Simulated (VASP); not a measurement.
The system is TaN.

```
CELL_PARAMETERS angstrom
3.04800 0.00000 0.00000
-1.52400 2.63965 0.00000
0.00000 0.00000 4.91800
ATOMIC_POSITIONS crystal
Ta 0.00000 0.00000 0.00000
Ta 0.00000 0.00000 0.50000
N 0.33333 0.66667 0.25000
N 0.66667 0.33333 0.75000
```

Base run:

| Item | Value |
| --- | --- |
| Program | VASP 6.6.1 |
| Functional | r2SCAN |
| Potentials or basis | VASP PAW PBE potentials, release 64 (Ta_pv, N) |
| Cutoff | 520 eV |
| k mesh | 7 × 7 × 4 |
| Occupations | gaussian, width 0.05 eV |
| Spin | collinear spin, ferrimagnetic start |
| Starting moments | [0.5, -0.25, 0.0, 0.0] μB |
| Hubbard terms | Ta d U = 8 eV |

Its results: band gap on the k mesh none (metal or under the smearing width); pressure 89.8 GPa; net moment 0.02 μB per cell.

Task: The run is repeated on the same cell with these changes: hubbard terms from Ta d U = 8 eV to Ta d U = 6 eV; further incar settings from ALGO = Normal; EDIFF = 1e-06 to ALGO = Normal; EDIFF = 1e-07. What comes out?

Result: Band gap on the k mesh none (metal or under the smearing width); pressure 80.5 GPa; net moment 0.03 μB per cell.

Caveats: the pressure on the cell as given is tens of GPa; the PAW data sets were made with another functional, which shifts forces and pressure a little.

Timing: of two timed runs behind this (r2SCAN+U single point; inputs of 4 atoms), the shorter took 9.9 min of wall time and the longer 12 min, on one MPI rank of AMD EPYC 7R43 (Zen 3). Launch command: `mpirun -np 1 vasp_std > vasp.out`. The hosts were shared with other jobs, which can slow a run.
